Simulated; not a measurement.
Geometry optimisation: input, command and trajectory.

```yaml
crystal:
  lattice:
    - [4.989087772, 0.0, 0.0]
    - [-2.494543886, 4.3206767523, 0.0]
    - [0.0, 0.0, 2.87331344]
  atoms:
    - { symbol: Ti, position: [0.66666667, 0.33333333, 0.5] }
    - { symbol: Ti, position: [0.33333333, 0.66666667, 0.5] }
    - { symbol: Ti, position: [0.0, 0.0, 0.0] }
    - { symbol: O, position: [0.60555924, 0.60555924, 0.0] }
    - { symbol: O, position: [0.39444076, 0.0, 0.0] }
    - { symbol: O, position: [0.0, 0.39444076, 0.0] }
basis:
  ecutwfc: 420
kpoints:
  mp_grid: { grid: [12, 12, 12] }
hamiltonian:
  xc: pbe
scf:
  occupations: { method: gaussian, width: 0.1 }
output:
  forces: true
  stress: true
  eigenvalues: true
  write_density: true
  write_potential: true
  elf: true
  volumetric_format: npy
relax:
  adjacent_minimum: "off"
  f_tol: 0.005
  max_steps: 80
  cell: { stress_tol: 0.05 }
```

```bash
dft run input.yaml --threads 1 --pin off --max-ram 2560MiB --backend cpu --events-out ev --progress --plain --runs-dir out
```

All numbers below come from DFT PBE, scalar-relativistic, plane waves, PAW.

Of 7 frames 6 are shown, positions in Å and forces in eV/Å; the SCF threshold varies from step to step. Steps run on the plane waves of an earlier cell, with a Pulay correction in the pressure. The basis is chosen afresh for the last frame, the zero of the energies, and at times for earlier ones too; energy and pressure step there, also at an unchanged geometry.

```xyz
6
Lattice="4.9891 0.0000 0.0000 -2.4945 4.3207 0.0000 0.0000 0.0000 2.8733" Properties=species:S:1:pos:R:3:forces:R:3 pbc="T T T" step=1 free_energy_over_end_meV_per_atom=1.13 pressure_GPa=2.53
Ti    2.4945    1.4402    1.4367    0.0000    0.0000    0.0000
Ti    0.0000    2.8805    1.4367    0.0000    0.0000    0.0000
Ti    0.0000    0.0000    0.0000    0.0000    0.0000    0.0000
O     1.5106    2.6164    0.0000    0.0087    0.0151    0.0000
O     1.9679    0.0000    0.0000   -0.0174    0.0000    0.0000
O    -0.9839    1.7043    0.0000    0.0087   -0.0151    0.0000
6
Lattice="5.0161 0.0000 0.0000 -2.5081 4.3441 0.0000 0.0000 0.0000 2.8678" Properties=species:S:1:pos:R:3:forces:R:3 pbc="T T T" step=2 free_energy_over_end_meV_per_atom=0.45 pressure_GPa=0.58
Ti    2.5081    1.4480    1.4339    0.0000    0.0000    0.0000
Ti    0.0000    2.8961    1.4339    0.0000    0.0000    0.0000
Ti    0.0000    0.0000    0.0000    0.0000    0.0000    0.0000
O     1.5217    2.6357    0.0000   -0.0061   -0.0106    0.0000
O     1.9727    0.0000    0.0000    0.0123    0.0000    0.0000
O    -0.9864    1.7084    0.0000   -0.0061    0.0106    0.0000
6
Lattice="5.0167 0.0000 0.0000 -2.5084 4.3446 0.0000 0.0000 0.0000 2.8737" Properties=species:S:1:pos:R:3:forces:R:3 pbc="T T T" step=3 free_energy_over_end_meV_per_atom=0.46 pressure_GPa=0.04
Ti    2.5084    1.4482    1.4368    0.0000    0.0000    0.0000
Ti    0.0000    2.8964    1.4368    0.0000    0.0000    0.0000
Ti    0.0000    0.0000    0.0000    0.0000    0.0000    0.0000
O     1.5214    2.6352    0.0000    0.0004    0.0007    0.0000
O     1.9739    0.0000    0.0000   -0.0008    0.0000    0.0000
O    -0.9869    1.7094    0.0000    0.0004   -0.0007    0.0000
6
Lattice="5.0167 0.0000 0.0000 -2.5084 4.3446 0.0000 0.0000 0.0000 2.8743" Properties=species:S:1:pos:R:3:forces:R:3 pbc="T T T" step=4 free_energy_over_end_meV_per_atom=0.47 pressure_GPa=0.00
Ti    2.5084    1.4482    1.4371    0.0000    0.0000    0.0000
Ti    0.0000    2.8964    1.4371    0.0000    0.0000    0.0000
Ti    0.0000    0.0000    0.0000    0.0000    0.0000    0.0000
O     1.5214    2.6352    0.0000    0.0005    0.0008    0.0000
O     1.9739    0.0000    0.0000   -0.0010    0.0000    0.0000
O    -0.9869    1.7094    0.0000    0.0005   -0.0008    0.0000
6
Lattice="5.0167 0.0000 0.0000 -2.5084 4.3446 0.0000 0.0000 0.0000 2.8743" Properties=species:S:1:pos:R:3:forces:R:3 pbc="T T T" step=5 free_energy_over_end_meV_per_atom=0.00 pressure_GPa=0.07
Ti    2.5084    1.4482    1.4371    0.0000    0.0000    0.0000
Ti    0.0000    2.8964    1.4371    0.0000    0.0000    0.0000
Ti    0.0000    0.0000    0.0000    0.0000    0.0000    0.0000
O     1.5214    2.6352    0.0000    0.0003    0.0006    0.0000
O     1.9739    0.0000    0.0000   -0.0007    0.0000    0.0000
O    -0.9869    1.7094    0.0000    0.0003   -0.0006    0.0000
6
Lattice="5.0176 0.0000 0.0000 -2.5088 4.3454 0.0000 0.0000 0.0000 2.8742" Properties=species:S:1:pos:R:3:forces:R:3 pbc="T T T" step=7 free_energy_over_end_meV_per_atom=0.00 pressure_GPa=0.00
Ti    2.5088    1.4485    1.4371    0.0000    0.0000    0.0000
Ti    0.0000    2.8969    1.4371    0.0000    0.0000    0.0000
Ti    0.0000    0.0000    0.0000    0.0000    0.0000    0.0000
O     1.5218    2.6358    0.0000   -0.0002   -0.0003    0.0000
O     1.9740    0.0000    0.0000    0.0003    0.0000    0.0000
O    -0.9870    1.7096    0.0000   -0.0002    0.0003    0.0000
```

The run took 2.7 min on 1 thread of Intel(R) Xeon(R) Platinum 8488C (Sapphire Rapids), with other jobs on the host, peak memory 0.55 GiB.

Spin polarisation was left out, and a magnetic state may lie lower.